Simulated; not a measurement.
# GaN: gaps at several levels of theory

The task, for GaN: read the levels at named points of the zone under several functionals.

Computed with an electronic-structure code (DFT PBEsol, scalar-relativistic, plane waves, PAW, unless a step's input says otherwise).

That is the level of the relaxation; later steps name their own.

1 further run of the same task is left out (set aside as unsound or not needed).

**Experimental background.**

A printed reference work, textbook reports, for a bulk crystal of GaN at 0 K: band gap 3.299 eV (direct).

The results are compared with them further down.

## (1) The starting structure

The structure is cubic, space group F-43m (No. 216). Conventional cell: a = 4.498 Å, b = 4.498 Å, c = 4.498 Å, α = 90.00°, β = 90.00°, γ = 90.00°. Ga (site symmetry -43m) has 4 N at 1.95 Å as nearest neighbours. N (site symmetry -43m) is surrounded by 4 Ga at 1.95 Å.

As a file:

```cif
data_structure
_symmetry_space_group_name_H-M 'F-43m'
_symmetry_Int_Tables_number 216
_cell_length_a 4.4982
_cell_length_b 4.4982
_cell_length_c 4.4982
_cell_angle_alpha 90.000
_cell_angle_beta 90.000
_cell_angle_gamma 90.000
_cell_volume 91.02
loop_
_atom_site_label
_atom_site_type_symbol
_atom_site_symmetry_multiplicity
_atom_site_Wyckoff_symbol
_atom_site_fract_x
_atom_site_fract_y
_atom_site_fract_z
_atom_site_occupancy
Ga1 Ga 4 a 0.00000 0.00000 0.00000 1
N1 N 4 c 0.25000 0.25000 0.25000 1
```

It goes back to an entry of the Materials Project.

It is the result of an earlier relaxation at this level (volume 11.38 Å³/atom; gap on the mesh: 1.70 eV).

## (2) Band edges over the whole zone

Input file input.yaml:

```yaml
crystal:
  lattice:
    - [0.0, 2.2491150722, 2.2491150722]
    - [2.2491150722, 0.0, 2.2491150722]
    - [2.2491150722, 2.2491150722, 0.0]
  atoms:
    - { symbol: Ga, position: [0.0, 0.0, 0.0] }
    - { symbol: "N", position: [0.75, 0.75, 0.75] }
basis:
  ecutwfc: 420
kpoints:
  mp_grid: { grid: [10, 10, 10] }
  band_path: { path: [VBM, CBM], npoints: 2 }
hamiltonian:
  xc: pbesol
scf:
  occupations: { method: gaussian, width: 0.02 }
output:
  forces: true
  stress: true
  eigenvalues: true
```

Run with:

```
dft run input.yaml --threads 1 --pin off --max-ram 2560MiB --backend cpu --events-out ev --progress --plain --runs-dir out
```

Standard output, cut to the lines that bear on the results:

```text
Warning: RAYON_NUM_THREADS=1 ignored (pool sized by the plan → 1); use --threads N
[...]
Pseudopotentials: kind: paw
Pseudopotential: Ga, paw, valence charge 13, recommended cutoff 420 eV (normal), Ga.paw
Pseudopotential: N, paw, valence charge 5, recommended cutoff 420 eV (normal), N.paw
Functional definition: PBEsol
[...]
Crystal: 2 atoms, lattice volume = 22.754 Å³
Basis set: ecut = 420 eV, 459 PW (Γ), exchange–correlation on 48×48×48 points (8 copies of the dense FFT grid, shifted against one another)
Bands: 13, of which v1, the nominal top of the filled ones, is band 9 counted from 1 (8 counted from 0)
Symmetry: 24 space group operations
Space group: F-43m (ITA 216), of the structure as read, at distance tolerance 2.8e-5 Å
k-points: 47 of 1000 (time reversal used)
[...]
SCF iter   1: F=—  HF=-4122.844520 eV  |F-HF|=—  |Δ(HF+E_count)|=         —  Δρ=1.22e-2  dr2=3.32e-2  ethr=1.77e-3  ⟨swp⟩=5.1  Hψ=3287  notcnv=0
[...]
SCF iter   6: F=-4122.835025 eV  HF=-4122.835025 eV  |F-HF|=4.97e-10  |Δ(HF+E_count)|=   2.01e-8  Δρ=3.78e-6  dr2=1.28e-9  ethr=5.56e-10  ⟨swp⟩=4.3  Hψ=2023  notcnv=0
[...]
NSCF: frozen V_eff on 16 k-points
NSCF: frozen V_eff on 16 k-points
NSCF: frozen V_eff on 10 k-points
NSCF: frozen V_eff on 2 k-points
NSCF: frozen V_eff on 2 k-points
NSCF: frozen V_eff on 2 k-points
NSCF: frozen V_eff on 2 k-points
NSCF: frozen V_eff on 2 k-points
NSCF: frozen V_eff on 2 k-points
NSCF: frozen V_eff on 3 k-points
SCF converged after 6 iterations
Free energy (F): -4122.835025 eV
[...]
E sigma→0 (E₀):  -4122.835025 eV
Fermi energy:    10.449670 eV
[...]
--- Forces (eV/Å), atoms counted from 1 ---
  atom   1  Ga    -0.00000000     0.00000000     0.00000000
  atom   2  N      0.00000000    -0.00000000     0.00000000
[...]
--- Stress (GPa, compression-positive) ---
       -0.019924      -0.000000      -0.000000
       -0.000000      -0.019924       0.000000
       -0.000000       0.000000      -0.019924
  P = ⅓ Tr σ = -0.0199 GPa (-0.199 kbar)
--- Band table (eV; the first three rows and the last of 47) ---
  k-point 0: bands = ["-6.3768", "-3.8877", "-3.8877", "-3.8877", "-3.5617", "-3.5617", "9.5986", "9.5986", "9.5986", "11.3004", "19.8367", "19.8367", "19.8367"]
[...]
```

It took 8.9 s on 1 thread of AMD EPYC (Zen 3), shared host; peak memory 0.31 GiB.

## (3) The run at PBEsol

input.yaml: that of step 2 with these lines changed.

```diff
@@ -12,3 +12,11 @@
   mp_grid: { grid: [10, 10, 10] }
-  band_path: { path: [VBM, CBM], npoints: 2 }
+  band_path:
+    path:
+      - [0.0, 0.0, 0.0]
+      - [-0.5, -0.5, 0.0]
+      - [-0.375, -0.375, 0.25]
+      - [-0.375, 0.0, 0.375]
+      - [0.0, 0.0, 0.5]
+      - [-0.5, -0.25, 0.25]
+    npoints: 1
 hamiltonian:
@@ -17,2 +25,3 @@
   occupations: { method: gaussian, width: 0.02 }
+  n_extra_bands: 4
 output:
```

Run with:

```
dft run input.yaml --threads 1 --pin off --max-ram 2560MiB --backend cpu --events-out ev --progress --plain --runs-dir out
```

Standard output, cut to the lines that bear on the results:

```text
Warning: RAYON_NUM_THREADS=1 ignored (pool sized by the plan → 1); use --threads N
scf.n_extra_bands = 4 over 9 filled bands (N_el = 18.0): the run solves 13 bands
[...]
[... 4 set-up lines as earlier in the session ...]
[...]
Crystal: 2 atoms, lattice volume = 22.754 Å³
Basis set: ecut = 420 eV, 459 PW (Γ), exchange–correlation on 48×48×48 points (8 copies of the dense FFT grid, shifted against one another)
Bands: 13, of which v1, the nominal top of the filled ones, is band 9 counted from 1 (8 counted from 0)
[... 2 set-up lines as earlier in the session ...]
k-points: 47 of 1000 (time reversal used)
[...]
SCF iter   1: F=—  HF=-4122.844520 eV  |F-HF|=—  |Δ(HF+E_count)|=         —  Δρ=1.22e-2  dr2=3.32e-2  ethr=1.77e-3  ⟨swp⟩=5.1  Hψ=3287  notcnv=0
[...]
SCF iter   6: F=-4122.835025 eV  HF=-4122.835025 eV  |F-HF|=4.97e-10  |Δ(HF+E_count)|=   2.01e-8  Δρ=3.78e-6  dr2=1.28e-9  ethr=5.56e-10  ⟨swp⟩=4.3  Hψ=2023  notcnv=0
[...]
NSCF: frozen V_eff on 6 k-points
SCF converged after 6 iterations
Free energy (F): -4122.835025 eV
[...]
E sigma→0 (E₀):  -4122.835025 eV
Fermi energy:    10.449670 eV
[...]
--- Forces (eV/Å), atoms counted from 1 ---
  atom   1  Ga    -0.00000000     0.00000000     0.00000000
  atom   2  N      0.00000000    -0.00000000     0.00000000
[...]
--- Stress (GPa, compression-positive) ---
       -0.019924      -0.000000      -0.000000
       -0.000000      -0.019924       0.000000
       -0.000000       0.000000      -0.019924
  P = ⅓ Tr σ = -0.0199 GPa (-0.199 kbar)
--- Band table (eV; the first three rows and the last of 47) ---
  k-point 0: bands = ["-6.3768", "-3.8877", "-3.8877", "-3.8877", "-3.5617", "-3.5617", "9.5986", "9.5986", "9.5986", "11.3004", "19.8367", "19.8367", "19.8367"]
[...]
```

It took 5.7 s on 1 thread of AMD EPYC (Zen 3), shared host; peak memory 0.31 GiB.

Levels at named points, in eV from the top of the last band filled by count:

| point | band 7 | band 8 | band 9 | band 10 | band 11 | band 12 |
| --- | --- | --- | --- | --- | --- | --- |
| Γ | 0.00 | 0.00 | 0.00 | 1.70 | 10.24 | 10.24 |
| X | -6.20 | -2.75 | -2.75 | 3.22 | 6.59 | 11.60 |
| U | -5.94 | -4.34 | -2.21 | 4.88 | 7.85 | 10.97 |
| K | -5.94 | -4.34 | -2.21 | 4.88 | 7.85 | 10.97 |
| L | -7.15 | -0.98 | -0.98 | 4.59 | 8.65 | 10.28 |
| W | -5.77 | -3.77 | -3.72 | 6.12 | 8.41 | 10.21 |

## (4) The run at r2SCAN

input.yaml: that of step 3 with these lines changed.

```diff
@@ -9,3 +9,3 @@
 basis:
-  ecutwfc: 420
+  ecutwfc: 500
 kpoints:
@@ -22,3 +22,3 @@
 hamiltonian:
-  xc: pbesol
+  xc: r2scan
 scf:
```

Run with:

```
dft run input.yaml --threads 1 --pin off --max-ram 2560MiB --backend cpu --events-out ev --progress --plain --runs-dir out
```

Standard output:

```text
Warning: RAYON_NUM_THREADS=1 ignored (pool sized by the plan → 1); use --threads N
scf.n_extra_bands = 4 over 9 filled bands (N_el = 18.0): the run solves 13 bands
Engine: dft, x86_64-unknown-linux-gnu
[... 1 set-up line as earlier in the session ...]
Pseudopotential: Ga, paw, valence charge 13, recommended cutoff 500 eV (meta_gga), Ga.paw
Pseudopotential: N, paw, valence charge 5, recommended cutoff 500 eV (meta_gga), N.paw
Functional definition: r2SCAN
  parameter k0 = 0.174
  parameter k1 = 0.065
  parameter a1 = 4.9479
  exchange = r2scan_x(k0 = k0, k1 = k1, a1 = a1)
  correlation = r2scan_c
Crystal: 2 atoms, lattice volume = 22.754 Å³
Basis set: ecut = 500 eV, 561 PW (Γ), exchange–correlation on 96×96×96 points (64 copies of the dense FFT grid, shifted against one another)
Bands: 13, of which v1, the nominal top of the filled ones, is band 9 counted from 1 (8 counted from 0)
[... 2 set-up lines as earlier in the session ...]
k-points: 47 of 1000 (time reversal used)
Non-local potential: Ga, projectors of the file, l = 0: 2, l = 1: 2, l = 2: 3, l = 3: 1
Non-local potential: N, projectors of the file, l = 0: 2, l = 1: 2, l = 2: 1
PAW form: soft (Blöchl's): semilocal exchange-correlation on the pseudo side does not see the compensation charge
PAW frozen core: Ga, regenerated for the run's functional (the file was generated under x = pbe(κ = 0.804, μ = 0.2195149727645171), c = pbe(β = 0.06672455060314922))
PAW frozen core: N, regenerated for the run's functional (the file was generated under x = pbe(κ = 0.804, μ = 0.2195149727645171), c = pbe(β = 0.06672455060314922))
PAW one-centre angular grid: Ga, 590 points (default); XC on 160 Gauss nodes
PAW one-centre angular grid: N, 302 points (default); XC on 160 Gauss nodes
Initial density: superposition of atomic densities (neutral atoms: chi_scale 0, normalization atom), corrected by the library's trained network
Initial wavefunctions: pseudopotential atomic-orbital guess
Functional: x = r2scan, c = r2scan; τ floored in thin density (d = 2e-4 eV/Å³)
SCF iter   1: F=—  HF=-4176.341349 eV  |F-HF|=—  |Δ(HF+E_count)|=         —  Δρ=1.24e-2  dr2=1.34e-2  dr2_τ=9.52e-2  ethr=1.77e-3  ⟨swp⟩=5.1  Hψ=3227  notcnv=0
preconditioner: auto → none  [insulator: Δε(μ)=2.134 eV  Ē_g=19.925 eV  σ=0.020 eV  W_gap=1.00  n_scr=8 (ndim 8)  ℏωp=33.0 eV  f_vac=0.001  D(μ)=0.00/eV (n_scr^D=0)  ε∞_Penn≈3.7]
SCF iter   2: F=—  HF=-4176.372932 eV  |F-HF|=—  |Δ(HF+E_count)|=   3.16e-2  Δρ=4.55e-3  dr2=2.94e-3  dr2_τ=1.07e-4  ethr=7.44e-5  ⟨swp⟩=2.5  Hψ=1640  notcnv=0
SCF iter   3: F=—  HF=-4176.373016 eV  |F-HF|=—  |Δ(HF+E_count)|=   8.31e-5  Δρ=3.16e-3  dr2=7.37e-4  dr2_τ=6.22e-5  ethr=1.63e-5  ⟨swp⟩=2.0  Hψ=1175  notcnv=0
SCF iter   4: F=—  HF=-4176.373112 eV  |F-HF|=—  |Δ(HF+E_count)|=   9.63e-5  Δρ=7.54e-4  dr2=1.00e-4  dr2_τ=3.09e-5  ethr=4.09e-6  ⟨swp⟩=3.0  Hψ=1209  notcnv=0
SCF iter   5: F=—  HF=-4176.373102 eV  |F-HF|=—  |Δ(HF+E_count)|=   9.77e-6  Δρ=1.43e-4  dr2=4.47e-6  dr2_τ=2.47e-7  ethr=5.57e-7  ⟨swp⟩=2.1  Hψ=808  notcnv=0
SCF iter   6: F=—  HF=-4176.373099 eV  |F-HF|=—  |Δ(HF+E_count)|=   3.50e-6  Δρ=9.87e-5  dr2=2.14e-6  dr2_τ=1.19e-7  ethr=2.48e-8  ⟨swp⟩=2.0  Hψ=903  notcnv=0
SCF iter   7: F=—  HF=-4176.373098 eV  |F-HF|=—  |Δ(HF+E_count)|=   2.90e-7  Δρ=4.76e-5  dr2=5.02e-7  dr2_τ=5.28e-9  ethr=1.19e-8  ⟨swp⟩=1.0  Hψ=611  notcnv=0
SCF iter   8: F=-4176.373098 eV  HF=-4176.373098 eV  |F-HF|=1.39e-8  |Δ(HF+E_count)|=   9.08e-8  Δρ=9.80e-6  dr2=2.23e-8  dr2_τ=1.71e-10  ethr=5.56e-10  ⟨swp⟩=2.9  Hψ=2124  notcnv=0
SCF 1 converged in 8 iterations: F = -4176.373098 eV  dr2 = 2.23e-8
NSCF: frozen V_eff on 6 k-points
SCF converged after 8 iterations
Free energy (F): -4176.373098 eV
Harris-Foulkes:  -4176.373098 eV  (|F-HF|=1.39e-8)
Internal energy: -4176.373098 eV  (E = F + TS)
E sigma→0 (E₀):  -4176.373098 eV
Fermi energy:    10.546432 eV
--- Per-component energies (eV) ---
  E_band       = -15.086375
  E_kinetic    = 247.072834
  E_local      = -1948.658787  (includes V_loc(G=0)·N_el)
  E_nonlocal   = 476.371015
  E_hartree    = 899.039553
  E_xc         = -121.771001
  E_vxc        = -143.638840  (∫ρ·V_xc dr)
  E_paw        = -2137.213772  (= ΣΔE_a)
  E_vpaw       = -452.161480  (= ΣTr[D̂ρ^β])
  E_aug_tail   = -0.000022  (compensation charges beyond the density's cutoff)
  E_vtau       = 7.851521  (kinetic-family band-sum trace: ∫τ·v_τ [+ j·A + Jᵃ·Aᵃ] dr)
  E_ewald      = -1590.530283
  E_core_change = -0.682634  (= ΣΔE_core)
  E_smearing   = -0.000000  (= −TS)
  E_closure    = -0.000000  (closes the sum)
  Σ components = -4176.373098   (vs F -4176.373098, Δ=0.00e0)
--- Forces (eV/Å), atoms counted from 1 ---
  atom   1  Ga    -0.00000000     0.00000000    -0.00000000
  atom   2  N      0.00000000    -0.00000000    -0.00000000
  max |Σ_I F_I| component: 3.70e-17 eV/Å
--- Stress (GPa, compression-positive) ---
       -0.045350       0.000000      -0.000000
       -0.000000      -0.045350       0.000000
       -0.000000       0.000000      -0.045350
  P = ⅓ Tr σ = -0.0453 GPa (-0.453 kbar)
--- Band table (eV; the first three rows and the last of 47) ---
  k-point 0: bands = ["-7.3161", "-4.4330", "-4.4330", "-4.4330", "-4.0847", "-4.0847", "9.4629", "9.4629", "9.4629", "11.6297", "20.5244", "20.5244", "20.5244"]
  k-point 1: bands = ["-7.2059", "-4.4187", "-4.4187", "-4.3919", "-4.0860", "-4.0860", "8.3710", "9.3528", "9.3528", "12.4799", "20.0248", "20.6953", "20.6953"]
  k-point 2: bands = ["-6.9244", "-4.3852", "-4.3852", "-4.2275", "-4.0846", "-4.0846", "6.4982", "9.0815", "9.0815", "13.6215", "19.2398", "20.9584", "20.9584"]
  k-point 46: bands = ["-6.1441", "-4.2702", "-4.2307", "-4.0949", "-4.0579", "-2.2956", "3.6241", "5.7511", "5.8180", "15.7951", "18.4435", "20.9515", "21.4603"]
```

Run time: 12 s. Hardware: 1 thread of AMD EPYC (Zen 3), shared host; peak memory 0.37 GiB.

Levels at named points, in eV from the top of the last band filled by count:

| point | band 7 | band 8 | band 9 | band 10 | band 11 | band 12 |
| --- | --- | --- | --- | --- | --- | --- |
| Γ | 0.00 | 0.00 | 0.00 | 2.17 | 11.06 | 11.06 |
| X | -6.24 | -2.80 | -2.80 | 3.77 | 7.30 | 12.63 |
| U | -5.96 | -4.37 | -2.25 | 5.48 | 8.60 | 11.94 |
| K | -5.96 | -4.37 | -2.25 | 5.48 | 8.60 | 11.94 |
| L | -7.19 | -1.00 | -1.00 | 5.22 | 9.48 | 11.04 |
| W | -5.78 | -3.82 | -3.72 | 6.74 | 9.20 | 11.00 |

(Part 1 of 2 ends here.)
